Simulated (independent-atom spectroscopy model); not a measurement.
**Photoelectron survey of BaC₆**

Material: BaC₆, density 4.034 g/cm³ (from a DFT-relaxed cell). Peak areas are calculated for a homogeneous solid (computed cross sections, dipole angular factors, TPP-2M paths, tabulated binding energies of the elements, no chemical shifts). The TPP-2M gap parameter is set to 0, which shortens the paths if the solid is an insulator. Listed are full shells bound by more than 14 eV, with kinetic energy above 150 eV and area above 1 % of the strongest (a doublet is listed only if both partners pass the cuts on binding and kinetic energy, and then whole if its stronger partner passes 1 %); Auger lines and the 2s levels of N, O and F are left out, and shallow levels are bands in real solids.

Input settings:

```yaml
task: "xps"
elements: ["Ba", "C"]
counts: [1, 6]
density: 4.034   # g/cm^3
photon_energy: 1253.6   # eV
source_analyser_angle: 45   # deg
valence_electrons: 26
tpp_gap_parameter: 0.0   # eV
```

Conditions: photon energy 1253.6 eV, 45° between source and analyser.

| binding energy (eV) | assignment | relative intensity |
| --- | --- | --- |
| 14.8 | Ba 5p3/2 | 2.5 |
| 17.0 | Ba 5p1/2 | 1.3 |
| 18.0 | C 2s | 2.0 |
| 30.3 | Ba 5s | 1.2 |
| 89.9 | Ba 4d5/2 | 24.3 |
| 92.6 | Ba 4d3/2 | 16.7 |
| 178.6 | Ba 4p3/2 | 15.3 |
| 192.0 | Ba 4p1/2 | 7.3 |
| 253.5 | Ba 4s | 5.6 |
| 284.2 | C 1s | 35.5 |
| 780.5 | Ba 3d5/2 | 100.0 |
| 795.7 | Ba 3d3/2 | 67.6 |
